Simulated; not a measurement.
# CuO (Tenorite) (C2/c): a series of runs

Runs on CuO (Tenorite). Level: LDA. Tasks: single point, equation of state.

Program: an electronic-structure code. These are calculated values, not measurements. Logs are shortened: lines on timing, memory, paths and dates and some standing lists are left out, and cuts for length are marked.

**1. The crystal as given**

Symmetry: C2/c, No. 15, monoclinic system. Conventional cell: a = 4.684 Å, b = 3.423 Å, c = 5.129 Å, α = 90.00°, β = 99.54°, γ = 90.00°. Cu (site symmetry -1) is surrounded by 4 O at 1.95 to 1.96 Å. O (site symmetry 2) has 4 Cu at 1.95 to 1.96 Å as nearest neighbours.

**2. Single point, LDA, 9.53 Å³/atom (volume scaled by 0.94)**

input.yaml

```yaml
crystal:
  lattice:
    - [2.2940437287, -1.6763657078, 0.0]
    - [2.2940437287, 1.6763657078, 0.0]
    - [-0.8326750593, 0.0, 4.9546185987]
  atoms:
    - { symbol: Cu, position: [0.5, 0.0, 0.5] }
    - { symbol: Cu, position: [0.0, 0.5, 0.0] }
    - { symbol: O, position: [0.4184, 0.5816, 0.75] }
    - { symbol: O, position: [0.5816, 0.4184, 0.25] }
kpoints:
  mp_grid: { grid: [10, 10, 5] }
scf:
  occupations: { method: fermi_dirac, width: 0.05 }
hamiltonian:
  xc: lda
  pseudopotentials: { kind: all_electron, lapw: { basis_error: 0.002 } }
output:
  forces: true
  stress: true
  eigenvalues: true
```

Potentials or basis: all-electron LAPW, scalar-relativistic.

On the command line:

```console
$ dft run input.yaml --threads 2 --pin off --max-ram 6144MiB --backend cpu --events-out ev --progress --plain --runs-dir out
```

The log of the run:

```text
Warning: RAYON_NUM_THREADS=2 ignored (pool sized by the plan → 2); use --threads N
LAPW: plane waves up to 10.556 Å⁻¹, error target 2.0e-3 eV per atom; small_component_spin mean_spin; O in spheres of 0.854 Å, 8 of its electrons in bands, Dirac shells []; Cu in spheres of 1.057 Å, 19 of its electrons in bands, Dirac shells [] (how accurate: hamiltonian.pseudopotentials.lapw.basis_error, Limitations)
Engine: dft, aarch64-unknown-linux-gnu
Pseudopotentials: kind: all_electron
Pseudopotential: Cu, LAPW, valence charge 19, lapw/all_electron/scalar/gaussian/Cu, Koelling and Harmon's equation, gaussian nucleus
Pseudopotential: O, LAPW, valence charge 8, lapw/all_electron/scalar/gaussian/O, Koelling and Harmon's equation, gaussian nucleus
Functional definition: SPW92
  exchange = slater_x
  correlation = pw_c
Crystal: 4 atoms, lattice volume = 38.108 Å³
Basis set: ecut = 424.5184259971884 eV, 759 PW (Γ), exchange–correlation at level 2
Bands: 33, of which v1, the nominal top of the filled ones, is band 27 counted from 1 (26 counted from 0)
Symmetry: 4 space group operations
Space group: C2/c (ITA 15), of the structure as read, at distance tolerance 3.4e-5 Å
k-points: 141 of 500
Non-local potential: Cu, projectors of the file, none
Non-local potential: O, projectors of the file, none
Initial density: superposition of atomic densities (chi_scale 0.1, normalization cell, long waves kept (reshape's long-wave potential 0.00 eV rms))
Initial wavefunctions: plane waves of lowest kinetic energy (no species holds an atomic orbital)
Functional: x = slater, c = lda
iter 1 solved again at ethr=2.06e-2 eV; its pass at ethr=1.00e-1 eV (dr2=1.11e1 eV) is discarded
SCF iter   1: F=—  HF=-94005.548683 eV  |F-HF|=—  |Δ(HF+E_count)|=         —  Δρ=1.66e-1  dr2=1.11e1  ethr=2.06e-2  ⟨swp⟩=2.0  Hψ=30313  notcnv=0
preconditioner: auto → Kerker (q_TF=auto, 2.891 Å⁻¹)  [metal: Δε(μ)=0.007 eV  Ē_g=12.354 eV  σ=0.050 eV  W_gap=0.03  n_scr=20 (ndim 8)  ℏωp=35.1 eV  f_vac=0.000  D(μ)=3.74/eV (n_scr^D=42)]
SCF iter   2: F=—  HF=-94005.941969 eV  |F-HF|=—  |Δ(HF+E_count)|=   3.93e-1  Δρ=8.75e-2  dr2=2.32e0  ethr=2.06e-2  ⟨swp⟩=2.9  Hψ=14280  notcnv=0
SCF iter   3: F=—  HF=-93999.837029 eV  |F-HF|=—  |Δ(HF+E_count)|=    6.10e0  Δρ=3.34e-2  dr2=5.37e-1  ethr=4.30e-3  ⟨swp⟩=3.0  Hψ=15171  notcnv=0
SCF iter   4: F=—  HF=-93999.659229 eV  |F-HF|=—  |Δ(HF+E_count)|=         —  Δρ=1.65e-2  dr2=1.38e-1  ethr=9.95e-4  ⟨swp⟩=2.0  Hψ=14241  notcnv=0
the basis was enlarged: its passes take 336.4 KiB over the memory plan, 2 of 2 planned eigensolver slots
iter 5 solved again at ethr=9.03e-6 eV; its pass at ethr=2.56e-4 eV (dr2=4.88e-3 eV) is discarded
SCF iter   5: F=—  HF=-93999.624705 eV  |F-HF|=—  |Δ(HF+E_count)|=   3.45e-2  Δρ=4.36e-3  dr2=4.87e-3  ethr=9.03e-6  ⟨swp⟩=2.0  Hψ=23772  notcnv=0
SCF iter   6: F=—  HF=-93999.621144 eV  |F-HF|=—  |Δ(HF+E_count)|=   3.56e-3  Δρ=1.32e-3  dr2=4.07e-4  ethr=9.03e-6  ⟨swp⟩=2.0  Hψ=13479  notcnv=0
SCF iter   7: F=—  HF=-93999.621028 eV  |F-HF|=—  |Δ(HF+E_count)|=   1.16e-4  Δρ=4.15e-4  dr2=8.04e-5  ethr=7.53e-7  ⟨swp⟩=2.0  Hψ=13479  notcnv=0
SCF iter   8: F=—  HF=-93999.621007 eV  |F-HF|=—  |Δ(HF+E_count)|=   2.11e-5  Δρ=1.35e-4  dr2=6.95e-6  ethr=1.49e-7  ⟨swp⟩=2.0  Hψ=13479  notcnv=0
SCF iter   9: F=—  HF=-93999.621005 eV  |F-HF|=—  |Δ(HF+E_count)|=   2.59e-6  Δρ=4.50e-5  dr2=8.17e-7  ethr=1.29e-8  ⟨swp⟩=2.0  Hψ=13479  notcnv=0
SCF iter  10: F=-93999.621004 eV  HF=-93999.621004 eV  |F-HF|=3.07e-8  |Δ(HF+E_count)|=   2.84e-7  Δρ=9.35e-6  dr2=2.88e-8  ethr=1.51e-9  ⟨swp⟩=2.0  Hψ=13479  notcnv=0
SCF 1 converged in 10 iterations: F = -93999.621004 eV  dr2 = 2.88e-8
SCF converged after 10 iterations
Free energy (F): -93999.621004 eV
Harris-Foulkes:  -93999.621004 eV  (|F-HF|=3.07e-8)
Internal energy: -93999.602591 eV  (E = F + TS)
E sigma→0 (E₀):  -93999.611797 eV
Entropy (-TS):   -0.018414 eV (-4.603 meV/atom)
Fermi energy:    13.018584 eV
--- Per-component energies (eV) ---
  E_band       = -2780.953575
  E_kinetic    = 95495.348349
  E_xc         = -3978.318807
  E_electrostatic = -185516.632133  (all electrons and nuclei)
  E_smearing   = -0.018414  (= −TS)
  E_closure    = 0.000000  (closes the sum)
  E_atoms      = -93976.276714  (free atoms, spherical and without spin; not in F)
  Σ components = -93999.621004   (vs F -93999.621004, Δ=0.00e0)
  Basis errors (estimates in eV, not in F): energy 8.4e-4 per atom: plane waves 7.7e-4 (4.5e-4 summed), levels above the bands 8.3e-111, relativity 8.6e-9, radial functions 6.8e-5, core shells 1.3e-8; eigenvalues (radial functions only) 2.0e-5; not estimated: angular momenta, meshes, grids; target (lapw.basis_error) 2.0e-3; muffin-tin radii O 0.854 Å, Cu 1.057 Å
--- Forces (eV/Å), atoms counted from 1 ---
  atom   1  Cu     0.00000000     0.00000000     0.00000000
  atom   2  Cu     0.00000000     0.00000000     0.00000000
  atom   3  O      0.00000000    -0.26103307     0.00000000
  atom   4  O      0.00000000     0.26103307     0.00000000
  max |Σ_I F_I| component: 0.00e0 eV/Å
--- Stress (GPa, compression-positive) ---
        1.840021       0.000000      -1.387925
        0.000000       3.532589       0.000000
       -1.387925       0.000000       1.469325
  P = ⅓ Tr σ = 2.2806 GPa (22.806 kbar)
--- Band table (eV; the first three rows and the last of 141) ---
  k-point 0: bands = ["-489.9106", "-489.9106", "-98.9426", "-98.9416", "-56.9137", "-56.9134", "-56.8811", "-56.8689", "-56.5055", "-56.5048", "-7.2943", "-5.7078", "4.1011", "6.9006", "7.3274", "9.3347", "9.5853", "9.5878", "9.5999", "9.7444", "10.0553", "10.1342", "10.3863", "10.5879", "10.6492", "11.2327", "13.2415", "14.0236", "14.9465", "18.9943", "21.4170", "26.4215", "28.9070"]
  k-point 1: bands = ["-489.9106", "-489.9106", "-98.9425", "-98.9417", "-56.9136", "-56.9134", "-56.8799", "-56.8701", "-56.5055", "-56.5049", "-7.1699", "-5.8964", "4.5261", "6.9895", "7.3624", "8.7222", "8.9927", "9.0495", "9.7545", "9.9430", "10.2467", "10.2961", "10.5020", "10.7254", "10.9178", "11.1108", "13.1906", "13.8499", "15.4746", "18.5448", "22.1706", "26.4618", "28.3237"]
  k-point 2: bands = ["-489.9106", "-489.9106", "-98.9423", "-98.9419", "-56.9135", "-56.9134", "-56.8770", "-56.8732", "-56.5053", "-56.5051", "-6.8231", "-6.3426", "5.6567", "7.1560", "7.2145", "7.4214", "8.5739", "8.6367", "9.9154", "10.0151", "10.3368", "10.4401", "10.4862", "10.7485", "11.2185", "11.3446", "13.1401", "13.4370", "16.5671", "17.6528", "23.8299", "25.7491", "27.3273"]
  k-point 140: bands = ["-489.9106", "-489.9106", "-98.9401", "-98.9400", "-56.9321", "-56.9303", "-56.8755", "-56.8729", "-56.5172", "-56.5159", "-5.6293", "-5.5167", "5.5201", "6.0770", "6.7943", "6.9002", "7.3249", "7.7343", "9.8521", "10.1866", "10.5769", "10.6038", "11.1083", "11.1222", "11.5508", "11.6740", "12.2943", "12.9862", "17.4270", "18.6712", "21.8090", "22.6100", "25.9391"]
```

Run time: 42 s. Hardware: 2 threads of Arm Neoverse V2, shared host; peak memory 0.84 GiB.

Results:

```
Free energy            : -93999.6210 eV
Pressure               : 2.3 GPa
Largest force          : 0.261 eV/Å
Band gap on the k mesh : none (metal or under the smearing width)
```

Caveat: the run has no spin polarisation; semilocal functionals often make such compounds metallic where correlation or magnetic order opens a gap, which also shifts bond lengths.

**3. Single point, LDA, 9.73 Å³/atom (volume scaled by 0.96)**

Changes to input.yaml since step 2:

```diff
@@ -2,5 +2,5 @@
   lattice:
-    - [2.2940437287, -1.6763657078, 0.0]
-    - [2.2940437287, 1.6763657078, 0.0]
-    - [-0.8326750593, 0.0, 4.9546185987]
+    - [2.3101994985, -1.6881714891, 0.0]
+    - [2.3101994985, 1.6881714891, 0.0]
+    - [-0.8385391614, 0.0, 4.9895114286]
   atoms:
```

Potentials or basis: all-electron LAPW, scalar-relativistic.

On the command line:

```console
$ dft run input.yaml --threads 2 --pin off --max-ram 6144MiB --backend cpu --events-out ev --progress --plain --runs-dir out
```

Run time: 42 s. Hardware: 2 threads of Arm Neoverse V2, shared host; peak memory 0.83 GiB.

The run converged. Its results:

* Free energy: -93999.6212 eV
* Pressure: -2.1 GPa
* Largest force: 0.335 eV/Å
* Band gap on the k mesh: none (metal or under the smearing width)

Caveat: the run has no spin polarisation; semilocal functionals often make such compounds metallic where correlation or magnetic order opens a gap, which also shifts bond lengths.

**4. Single point, LDA, 9.93 Å³/atom (volume scaled by 0.98)**

Changes to input.yaml since step 3:

```diff
@@ -2,5 +2,5 @@
   lattice:
-    - [2.3101994985, -1.6881714891, 0.0]
-    - [2.3101994985, 1.6881714891, 0.0]
-    - [-0.8385391614, 0.0, 4.9895114286]
+    - [2.3261324123, -1.699814419, 0.0]
+    - [2.3261324123, 1.699814419, 0.0]
+    - [-0.8443223728, 0.0, 5.0239229397]
   atoms:
```

On the command line:

```console
$ dft run input.yaml --threads 2 --pin off --max-ram 6144MiB --backend cpu --events-out ev --progress --plain --runs-dir out
```

Wall time 44 s (2 threads of Arm Neoverse V2, shared host); peak memory 0.83 GiB.

It converged, with:

```
Free energy            : -93999.6005 eV
Pressure               : -6.0 GPa
Largest force          : 0.403 eV/Å
Band gap on the k mesh : none (metal or under the smearing width)
```

Caveat: the run has no spin polarisation; semilocal functionals often make such compounds metallic where correlation or magnetic order opens a gap, which also shifts bond lengths.

**5. Single point, LDA, 10.13 Å³/atom**

Changes to input.yaml since step 4:

```diff
@@ -2,5 +2,5 @@
   lattice:
-    - [2.3261324123, -1.699814419, 0.0]
-    - [2.3261324123, 1.699814419, 0.0]
-    - [-0.8443223728, 0.0, 5.0239229397]
+    - [2.34185, -1.7113, 0.0]
+    - [2.34185, 1.7113, 0.0]
+    - [-0.8500274268, 0.0, 5.0578693947]
   atoms:
```

On the command line:

```console
$ dft run input.yaml --threads 2 --pin off --max-ram 6144MiB --backend cpu --events-out ev --progress --plain --runs-dir out
```

It took 45 s on 2 threads of Arm Neoverse V2, shared host; peak memory 0.83 GiB.

Results (log left out):

- Free energy: -93999.5611 eV
- Pressure: -9.5 GPa
- Largest force: 0.464 eV/Å
- Band gap on the k mesh: none (metal or under the smearing width)

Caveat: the run has no spin polarisation; semilocal functionals often make such compounds metallic where correlation or magnetic order opens a gap, which also shifts bond lengths.

**6. Single point, LDA, 10.34 Å³/atom (volume scaled by 1.02)**

Changes to input.yaml since step 5:

```diff
@@ -2,5 +2,5 @@
   lattice:
-    - [2.34185, -1.7113, 0.0]
-    - [2.34185, 1.7113, 0.0]
-    - [-0.8500274268, 0.0, 5.0578693947]
+    - [2.3573593924, -1.7226334429, 0.0]
+    - [2.3573593924, 1.7226334429, 0.0]
+    - [-0.8556569116, 0.0, 5.0913661947]
   atoms:
```

Potentials or basis: all-electron LAPW, scalar-relativistic.

On the command line:

```console
$ dft run input.yaml --threads 2 --pin off --max-ram 6144MiB --backend cpu --events-out ev --progress --plain --runs-dir out
```

It took 41 s on 2 threads of Arm Neoverse V2, shared host; peak memory 0.8 GiB.

The run converged. Its results:

| Item | Value |
| --- | --- |
| Free energy | -93999.5055 eV |
| Pressure | -12.5 GPa |
| Largest force | 0.521 eV/Å |
| Band gap on the k mesh | none (metal or under the smearing width) |

Caveat: the run has no spin polarisation; semilocal functionals often make such compounds metallic where correlation or magnetic order opens a gap, which also shifts bond lengths.

**7. Single point, LDA, 10.54 Å³/atom (volume scaled by 1.04)**

Changes to input.yaml since step 6:

```diff
@@ -2,5 +2,5 @@
   lattice:
-    - [2.3573593924, -1.7226334429, 0.0]
-    - [2.3573593924, 1.7226334429, 0.0]
-    - [-0.8556569116, 0.0, 5.0913661947]
+    - [2.3726673498, -1.7338196878, 0.0]
+    - [2.3726673498, 1.7338196878, 0.0]
+    - [-0.861213281, 0.0, 5.1244279405]
   atoms:
```

On the command line:

```console
$ dft run input.yaml --threads 2 --pin off --max-ram 6144MiB --backend cpu --events-out ev --progress --plain --runs-dir out
```

It took 43 s on 2 threads of Arm Neoverse V2, shared host; peak memory 0.81 GiB.

Results (log left out):

* Free energy: -93999.4350 eV
* Pressure: -15.2 GPa
* Largest force: 0.573 eV/Å
* Band gap on the k mesh: none (metal or under the smearing width)

Caveat: the run has no spin polarisation; semilocal functionals often make such compounds metallic where correlation or magnetic order opens a gap, which also shifts bond lengths.

**8. Single point, LDA, 10.74 Å³/atom (volume scaled by 1.06)**

Changes to input.yaml since step 7:

```diff
@@ -2,5 +2,5 @@
   lattice:
-    - [2.3726673498, -1.7338196878, 0.0]
-    - [2.3726673498, 1.7338196878, 0.0]
-    - [-0.861213281, 0.0, 5.1244279405]
+    - [2.3877802882, -1.744863423, 0.0]
+    - [2.3877802882, 1.744863423, 0.0]
+    - [-0.8666988638, 0.0, 5.157068489]
   atoms:
```

On the command line:

```console
$ dft run input.yaml --threads 2 --pin off --max-ram 6144MiB --backend cpu --events-out ev --progress --plain --runs-dir out
```

Run time: 44 s. Hardware: 2 threads of Arm Neoverse V2, shared host; peak memory 0.8 GiB.

The run converged. Its results:

```yaml
Free_energy: -93999.3516 eV
Pressure: -17.7 GPa
Largest_force: 0.620 eV/Å
Band_gap_on_the_k_mesh: none (metal or under the smearing width)
```

Caveat: the run has no spin polarisation; semilocal functionals often make such compounds metallic where correlation or magnetic order opens a gap, which also shifts bond lengths.

**9. Equation of state, LDA**

Potentials or basis: all-electron LAPW, scalar-relativistic.

No new run: the results of the series are fitted here.

Results:

```yaml
Equilibrium_volume: 9.63 Å³/atom
Bulk_modulus_at_fixed_shape_and_positions: 208 GPa
Pressure_derivative_of_the_bulk_modulus: 4.6
```

Energy against volume, from the lowest point:
```csv
volume (Å³/atom),energy (meV/atom)
9.527,0.05
9.730,0.00
9.932,5.18
10.135,15.02
10.338,28.93
10.540,46.54
10.743,67.39
```

Caveat: the cell was scaled at fixed shape and fractional positions, which overstates the stiffness of a crystal with free parameters, most of all of layers and chains; the run has no spin polarisation.

**10. The reference run**

An earlier run on the cell as given: functional PBE; potentials or basis all-electron LAPW, scalar-relativistic; cutoff 439 eV (chosen from the basis error); basis error allowed 0.001 eV/atom; k mesh 10 × 10 × 5; occupations fermi-dirac, width 0.05 eV; no spin polarisation.

* Pressure: 5.7 GPa
* Largest force: 0.259 eV/Å
* Band gap on the k mesh: none (metal or under the smearing width)
* Loewdin charges: Cu +1.02; O -0.91 e
